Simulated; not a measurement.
## Reading a calculation: AgI

Level of theory: DFT, PBE, scalar-relativistic, no spin polarisation; plane waves to 420 eV with PAW datasets, Γ-centred 10×10×10 mesh, 0.05 eV Gaussian smearing; PAW files: the program's generated set soft_2.

The chain of runs began from a cell as deposited in COD, expanded in volume.

The relaxed structure (symmetry read at 0.01 Å). The structure is cubic, space group Fm-3m (No. 225). The conventional cell has a = 6.157 Å, b = 6.157 Å, c = 6.157 Å, α = 90.00°, β = 90.00°, γ = 90.00°. Ag (site symmetry m-3m) is surrounded by 6 I at 3.08 Å. I (site symmetry m-3m) is surrounded by 6 Ag at 3.08 Å. (Shells end 15 % past the nearest neighbour.)

Results at this level of theory:

| Quantity | Value |
| --- | --- |
| Volume | 29.18 Å³/atom |
| Band gap | 0.72 eV |
| Smallest direct gap | 2.28 eV |
| Bader charges | Ag 0.34; I -0.34 e |
| Formation energy from the elements (0 K, uncorrected) | -0.18 eV/atom |
| Bulk modulus (Birch–Murnaghan) | 35 GPa |
| Pressure derivative B0′ | 5.5 |

Formal charges Ag⁺, I⁻ balance and leave closed shells on every ion, so a band insulator is expected, and the gap is 0.72 eV.

Problem. What kind of gap is it?

Solution. It is indirect: 0.72 eV, against 2.28 eV for the smallest direct gap. Within 0.6 eV of the edges the projected states are 71 % I 5p at the top of the valence band and 90 % Ag 5s at the bottom of the conduction band. The valence edge mixes anion p with metal states, so the bond is partly covalent and the gap isn't a plain transfer from I to Ag.

Shannon's ionic radii give a check on the bond lengths: Ag⁺ with 6 neighbours 1.15 Å + I⁻ 2.20 Å = 3.35 Å against a computed mean of 3.08 Å. The largest miss is -8 %; bonds shorter than the sum are usual where the bond is partly covalent, as with large, soft anions.

Bader charges against formal ones: Ag +0.34 (+1), I −0.34 (−1). The cations give up 34 % of the formal charge; Bader charges stay under formal ones because the anions' density reaches into the cations' basins, the more so the higher the formal charge and the softer the anion.

Problem. How stiff is it, in energy terms?

Solution. B0·V0 = 34.6 GPa × 29.19 Å³ = 6.31 eV/atom sets the scale: near the minimum ΔE ≈ ½ B0 V0 x², with x = V/V0 − 1, and a pressure of 0.3 GPa squeezes the volume by about 1 %. At the ends of the curve: x = −4.0 % predicts 5.1 meV/atom and the run gives 5.6; x = +4.0 % predicts 5.0 meV/atom and the run gives 4.5. Compression costs more and expansion less than the parabola says, since the crystal stiffens as it shrinks; B0′ measures that.

Kohn–Sham gaps of semilocal functionals lie under measured ones, often by a third or more. These numbers lack spin–orbit coupling.

Time and hardware: 5 of the runs behind this (PBE single point; inputs of 2 atoms) took 1.4 to 8.7 s of wall time each (median 1.4 s), on 2 threads of Arm Neoverse V2. Launch command: `dft run input.yaml --threads 2 --pin off --max-ram 2662MiB --backend cpu --events-out ev --progress --plain --runs-dir out`. The hosts were shared, so the times are rough. The program was a development build.
